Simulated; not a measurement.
**Zone-centre phonons of SnS2: input and output**

These are results of an electronic-structure code, DFT PBE, scalar-relativistic, plane waves, PAW, not measurements.

Launched with:
```bash
dft run input.yaml --threads 4 --pin off --max-ram 12288MiB --backend cpu --events-out ev --progress --plain --runs-dir out
```

Input (bare energies are in eV):
```yaml
crystal:
  lattice:
    - [0.0, 5.2752070666, 5.2752070666]
    - [5.2752070666, 0.0, 5.2752070666]
    - [5.2752070666, 5.2752070666, 0.0]
  atoms:
    - { symbol: Sn, position: [0.625, 0.125, 0.125] }
    - { symbol: Sn, position: [0.125, 0.625, 0.125] }
    - { symbol: Sn, position: [0.125, 0.125, 0.625] }
    - { symbol: Sn, position: [0.125, 0.125, 0.125] }
    - { symbol: S, position: [0.3650115567, 0.8783294811, 0.8783294811] }
    - { symbol: S, position: [0.8783294811, 0.3650115567, 0.8783294811] }
    - { symbol: S, position: [0.8783294811, 0.8783294811, 0.3650115567] }
    - { symbol: S, position: [0.8783294811, 0.8783294811, 0.8783294811] }
    - { symbol: S, position: [0.8849884433, 0.3716705189, 0.3716705189] }
    - { symbol: S, position: [0.3716705189, 0.8849884433, 0.3716705189] }
    - { symbol: S, position: [0.3716705189, 0.3716705189, 0.8849884433] }
    - { symbol: S, position: [0.3716705189, 0.3716705189, 0.3716705189] }
basis:
  ecutwfc: 420
kpoints:
  mp_grid: { grid: [6, 6, 6] }
hamiltonian:
  xc: pbe
scf:
  occupations: { method: fixed }
output:
  eigenvalues: true
phonons:
  method: dfpt
  dielectric: true
  rigid_motions: translations
```

Results section of the output:
```
--- Phonons (Γ-DFPT): 2 representative perturbations + reference, on 68 of 216 k-points (Σ response iterations 6) ---
  k mesh reduced under 2 symmetry operations, with k and −k counted as one. Each operation leaves every solved perturbation unchanged. A smaller set is not considered because the run solves the response ...
  ASR residual: 8.278e-6 → 0.000e0 eV/Å²; symmetrization residual: 5.603e-6 eV/Å²
  ASR residual per site (eV/Å²): 8.28e-6 8.28e-6 8.28e-6 8.28e-6 7.34e-6 7.34e-6 7.34e-6 7.34e-6 7.34e-6 7.34e-6 7.34e-6 7.34e-6
  Γ frequencies (cm⁻¹): 0.00 0.00 0.00 59.77 59.77 59.77 101.15 101.15 125.34 125.34 125.34 166.48 166.48 166.48 192.55 192.55 204.31 218.19 218.19 218.19 219.89 219.89 219.89 234.85 234.85 234.85 269.13 269.13 284.41 284.41 284.41 299.99 ...
  ε∞ (high-frequency dielectric tensor):
        7.012953     0.000000    -0.000000
        0.000000     7.012953     0.000000
       -0.000000     0.000000     7.012953
  ε⁰ (static dielectric tensor: ions relaxed, cell fixed):
       14.016372     0.000000     0.000000
        0.000000    14.016372    -0.000000
        0.000000    -0.000000    14.016372
  ε⁰ − ε∞ (ionic part):
        7.003419     0.000000     0.000000
        0.000000     7.003419    -0.000000
        0.000000    -0.000000     7.003419
  softest optical mode at Γ: 59.77 cm⁻¹; the repairs (sum rule, projections) moved no ω² at Γ by more than (1.37 cm⁻¹)²
  Born effective charges Z* (e; rows j = field, columns β = displacement):
    site 0:
         3.73467   -1.21659   -1.21659
        -1.21659    3.73467    1.21659
        -1.21659    1.21659    3.73467
    site 1:
         3.73467   -1.21659    1.21659
        -1.21659    3.73467   -1.21659
         1.21659   -1.21659    3.73467
    site 2:
         3.73467    1.21659   -1.21659
         1.21659    3.73467   -1.21659
        -1.21659   -1.21659    3.73467
    site 3:
         3.73467    1.21659    1.21659
         1.21659    3.73467    1.21659
         1.21659    1.21659    3.73467
    site 4:
        -1.86733   -0.35697   -0.35697
        -0.35697   -1.86733    0.35697
        -0.35697    0.35697   -1.86733
    site 5:
        -1.86733   -0.35697    0.35697
        -0.35697   -1.86733   -0.35697
         0.35697   -0.35697   -1.86733
    site 6:
        -1.86733    0.35697   -0.35697
         0.35697   -1.86733   -0.35697
        -0.35697   -0.35697   -1.86733
    site 7:
        -1.86733    0.35697    0.35697
         0.35697   -1.86733    0.35697
         0.35697    0.35697   -1.86733
    site 8:
        -1.86733   -0.35697   -0.35697
        -0.35697   -1.86733    0.35697
        -0.35697    0.35697   -1.86733
    site 9:
        -1.86733   -0.35697    0.35697
        -0.35697   -1.86733   -0.35697
         0.35697   -0.35697   -1.86733
    site 10:
        -1.86733    0.35697   -0.35697
         0.35697   -1.86733   -0.35697
        -0.35697   -0.35697   -1.86733
    site 11:
        -1.86733    0.35697    0.35697
         0.35697   -1.86733    0.35697
         0.35697    0.35697   -1.86733
  Z* charge neutrality: 2.968e-2 e pre-enforcement
  solved inside a basis spanned on kpoints, on 6×6×6 k-points, its susceptibility summed on 10×10×10: ε∞ is read to err by 4.9e-2, Z* by 2.4e-2 e (field_mesh: kpoints solves on kpoints); Z* is corrected for ...
  optical modes at Γ without the LO–TO term, one row a degenerate level:
      ω (cm⁻¹) modes IR ((D/Å)²/amu)
         59.77      3             0.0000
        101.15      2             0.0000
        125.34      3            19.3735
        166.48      3             0.0000
        192.55      2             0.0000
        204.31      1             0.0000
        218.19      3            72.8754
        219.89      3             0.0000
        234.85      3             0.0000
        269.13      2             0.0000
        284.41      3             0.0000
        299.99      1             0.0000
        302.81      1             0.0000
        303.44      3            11.8063
  optical modes at Γ + LO–TO along q̂ = [1.0000, 0.0000, 0.0000]:
      ω (cm⁻¹) modes IR ((D/Å)²/amu)
         59.77      3             0.0000
        101.15      2             0.0000
        125.34      2            12.9157
        138.41      1             1.6233
        166.48      3             0.0000
        192.55      2             0.0000
        204.31      1             0.0000
        218.19      2            48.5836
        219.89      3             0.0000
        234.85      3             0.0000
        266.57      1            16.8844
        269.13      2             0.0000
        284.41      3             0.0000
        299.99      1             0.0000
        302.81      1             0.0000
        303.44      2             7.8708
        317.97      1            16.1774
  optical modes at Γ + LO–TO along q̂ = [0.0000, 1.0000, 0.0000]:
      ω (cm⁻¹) modes IR ((D/Å)²/amu)
         59.77      3             0.0000
        101.15      2             0.0000
        125.34      2            12.9157
        138.41      1             1.6233
        166.48      3             0.0000
        192.55      2             0.0000
        204.31      1             0.0000
        218.19      2            48.5836
        219.89      3             0.0000
        234.85      3             0.0000
        266.57      1            16.8844
        269.13      2             0.0000
        284.41      3             0.0000
        299.99      1             0.0000
        302.81      1             0.0000
        303.44      2             7.8708
        317.97      1            16.1774
  optical modes at Γ + LO–TO along q̂ = [0.0000, 0.0000, 1.0000]:
      ω (cm⁻¹) modes IR ((D/Å)²/amu)
         59.77      3             0.0000
        101.15      2             0.0000
        125.34      2            12.9157
        138.41      1             1.6233
        166.48      3             0.0000
        192.55      2             0.0000
        204.31      1             0.0000
        218.19      2            48.5836
        219.89      3             0.0000
        234.85      3             0.0000
        266.57      1            16.8844
        269.13      2             0.0000
        284.41      3             0.0000
        299.99      1             0.0000
        302.81      1             0.0000
        303.44      2             7.8708
        317.97      1            16.1774
```

The run took 7.4 min on 4 threads of Intel(R) Xeon(R) Processor @ 2.70GHz, with other jobs on the host, peak memory 5.3 GiB.

Spin–orbit coupling is left out, which matters for heavy elements.

This form isn't the usual stable structure of the compound.